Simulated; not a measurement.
Input and command of a calculation (plane waves; scalar-relativistic PAW potentials unless the input names others):

```yaml
crystal:
  lattice:
    - [0.0, -7.1796464532, 0.0]
    - [6.2177562186, -3.5898232266, 0.0]
    - [0.0, -2.3932154844, 10.5889260973]
  atoms:
    - { symbol: Sc, position: [0.2731901077, 0.6666666667, 0.180429677] }
    - { symbol: Sc, position: [0.9398567743, 0.3333333333, 0.180429677] }
    - { symbol: Sc, position: [0.606523441, 1.0, 0.180429677] }
    - { symbol: Sc, position: [0.0601432257, 0.6666666667, 0.819570323] }
    - { symbol: Sc, position: [0.7268098923, 0.3333333333, 0.819570323] }
    - { symbol: Sc, position: [0.393476559, 0.0, 0.819570323] }
    - { symbol: Te, position: [0.8914042508, 0.6666666667, 0.3257872475] }
    - { symbol: Te, position: [0.5580709175, 0.3333333333, 0.3257872475] }
    - { symbol: Te, position: [0.2247375842, 1.0, 0.3257872475] }
    - { symbol: Te, position: [0.4419290825, 0.6666666667, 0.6742127525] }
    - { symbol: Te, position: [0.1085957492, 0.3333333333, 0.6742127525] }
    - { symbol: Te, position: [0.7752624158, 1.0, 0.6742127525] }
    - { symbol: Te, position: [0.6666666667, 0.6666666667, 0.0] }
    - { symbol: Te, position: [0.3333333333, 0.3333333333, 0.0] }
    - { symbol: Te, position: [0.0, 0.0, 0.0] }
basis:
  ecutwfc: 420
kpoints:
  mp_grid: { grid: [6, 6, 4] }
hamiltonian:
  xc: pbe
scf:
  occupations: { method: fixed }
  max_iter: 80
output:
  forces: true
  eigenvalues: true
  stress: true
```

```bash
dft run input.yaml --threads 2 --pin off --max-ram 5120MiB --backend cpu --events-out ev --progress --plain --runs-dir out
```

Abridged log:
```
Basis set: ecut = 420 eV, 9203 PW (Γ), exchange–correlation on 96×96×150 points (8 copies of the dense FFT grid, shifted against one another)
Bands: 126, of which v1, the nominal top of the filled ones, is band 105 counted from 1 (104 counted from 0)
Symmetry: 12 space group operations
k-points: 47 of 144
SCF iter   1: F=—  HF=-75652.247786 eV  |F-HF|=—  |Δ(HF+E_count)|=         —  Δρ=1.64e-3  dr2=7.28e-2  ethr=1.77e-3  ⟨swp⟩=5.3  Hψ=19373  notcnv=0  defer=788
SCF iter   2: F=—  HF=-75652.239414 eV  |F-HF|=—  |Δ(HF+E_count)|=   8.37e-3  Δρ=8.44e-4  dr2=7.23e-3  ethr=3.46e-5  ⟨swp⟩=3.8  Hψ=10444  notcnv=0  defer=881
SCF iter   3: F=—  HF=-75652.238970 eV  |F-HF|=—  |Δ(HF+E_count)|=   4.45e-4  Δρ=4.36e-4  dr2=2.37e-3  ethr=3.44e-6  ⟨swp⟩=2.7  Hψ=6676  notcnv=0  defer=646
automatic band count: iteration 3 solves 121 bands in place of 126: the levels show a gap, and the empty bands left out lie too high to hold charge; the band table lists the bands solved (type scf.n_extra_bands for more)
SCF iter   4: F=—  HF=-75652.239114 eV  |F-HF|=—  |Δ(HF+E_count)|=   1.44e-4  Δρ=1.39e-4  dr2=1.27e-4  ethr=1.13e-6  ⟨swp⟩=2.0  Hψ=7014  notcnv=0  defer=648
SCF iter   5: F=—  HF=-75652.239107 eV  |F-HF|=—  |Δ(HF+E_count)|=   7.29e-6  Δρ=4.84e-5  dr2=1.74e-5  ethr=6.07e-8  ⟨swp⟩=2.0  Hψ=9191  notcnv=0  defer=546
SCF iter   6: F=—  HF=-75652.239300 eV  |F-HF|=—  |Δ(HF+E_count)|=   1.93e-4  Δρ=1.76e-5  dr2=2.30e-6  ethr=8.30e-9  ⟨swp⟩=3.0  Hψ=9191  notcnv=0  defer=446
SCF iter   7: F=—  HF=-75652.239302 eV  |F-HF|=—  |Δ(HF+E_count)|=   2.23e-6  Δρ=5.22e-6  dr2=1.94e-7  ethr=1.10e-9  ⟨swp⟩=2.0  Hψ=6794  notcnv=0  defer=446
SCF iter   8: F=-75652.239303 eV  HF=-75652.239302 eV  |F-HF|=1.46e-8  |Δ(HF+E_count)|=   3.83e-7  Δρ=1.48e-6  dr2=1.66e-8  ethr=4.76e-11  ⟨swp⟩=12.8  Hψ=25528  notcnv=0
SCF 1 converged in 8 iterations: F = -75652.239303 eV  dr2 = 1.66e-8
SCF converged after 8 iterations
Free energy (F): -75652.239303 eV
Harris-Foulkes:  -75652.239302 eV  (|F-HF|=1.46e-8)
Internal energy: -75652.239303 eV  (E = F + TS)
E sigma→0 (E₀):  -75652.239303 eV
Fermi energy:    7.921904 eV
--- Forces (eV/Å), atoms counted from 1 ---
  atom   1  Sc     0.00000000    -0.00000019     0.00144186
  atom   2  Sc     0.00000000    -0.00000019     0.00144186
  atom   3  Sc     0.00000000    -0.00000019     0.00144186
  atom   4  Sc     0.00000000     0.00000019    -0.00144186
  atom   5  Sc     0.00000000     0.00000019    -0.00144186
  atom   6  Sc     0.00000000     0.00000019    -0.00144186
  atom   7  Te     0.00000000    -0.00000029     0.00182632
  atom   8  Te     0.00000000    -0.00000029     0.00182632
  atom   9  Te     0.00000000    -0.00000029     0.00182632
  atom  10  Te     0.00000000     0.00000029    -0.00182632
  atom  11  Te     0.00000000     0.00000029    -0.00182632
  atom  12  Te     0.00000000     0.00000029    -0.00182632
  atom  13  Te     0.00000000     0.00000000     0.00000000
  atom  14  Te     0.00000000     0.00000000     0.00000000
  atom  15  Te     0.00000000     0.00000000     0.00000000
--- Stress (GPa, compression-positive) ---
        0.002107       0.000000       0.000000
        0.000000       0.002075      -0.000021
        0.000000      -0.000021       0.050850
  P = ⅓ Tr σ = 0.0183 GPa (0.183 kbar)
```

One setting here is unusual or wrong in general: fixed occupations typed without regard to the gap (scf.occupations: {"method": "gaussian", "width": 0.01} → {"method": "fixed"}). For this cell it did little harm to the result: the run converged in 8 SCF iterations with an energy at zero smearing within 0.01 meV/atom of the reference's, pressure 0.02 GPa, largest force 0.002 eV/Å, gap on the mesh 0.49 eV. A reference run on usual settings, whose relaxation ended at this geometry, converged, and the end of its own relaxation has pressure 0.02 GPa, largest force 0.002 eV/Å, gap on the mesh 0.49 eV.

It took 67 s on 2 threads of Arm Neoverse V2, with other jobs on the host, peak memory 2.1 GiB.